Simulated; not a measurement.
Bicrystals of relaxed bulk Al (Fm-3m, 16.50 Å³/atom, gap on the mesh 0.00 eV): one grain is mirrored in the boundary plane and shifted (fractions of the plane's cell), where said the two species change places in it, close atoms are joined, tilt boundaries are opened by 0.15 Å, then atoms and the cell's height are relaxed. Energies are the mean of the cell's two boundaries over the bulk on a matched mesh; other shifts may lie lower.

These are results of an electronic-structure code, DFT PBE, scalar-relativistic, plane waves, PAW, not measurements.

Cutoff 420 eV, Gaussian smearing of 0.10 eV, energies at zero smearing, symmetry of each start kept, no spin polarisation.

| start | atoms | k mesh | boundary energy (mJ/m²) | excess width (Å) | gap on the mesh (eV) |
| --- | --- | --- | --- | --- | --- |
| Σ11 (332), mirror between planes, shift [0, 0.5] | 44 | 12×4×2 | 416 | 0.32 | 0 |
| Σ11 (332), mirror on a plane, shift [0, 0.5] | 42 | 12×4×2 | 448 | 0.33 | 0 |

Small energy differences in metals hang on the k mesh (about 10 mJ/m² or 1 to 2 meV/atom on the mesh of the relaxation).

Cost: 2 runs of about 2.2 core-hours in all, on Arm Neoverse V1 (shared hosts).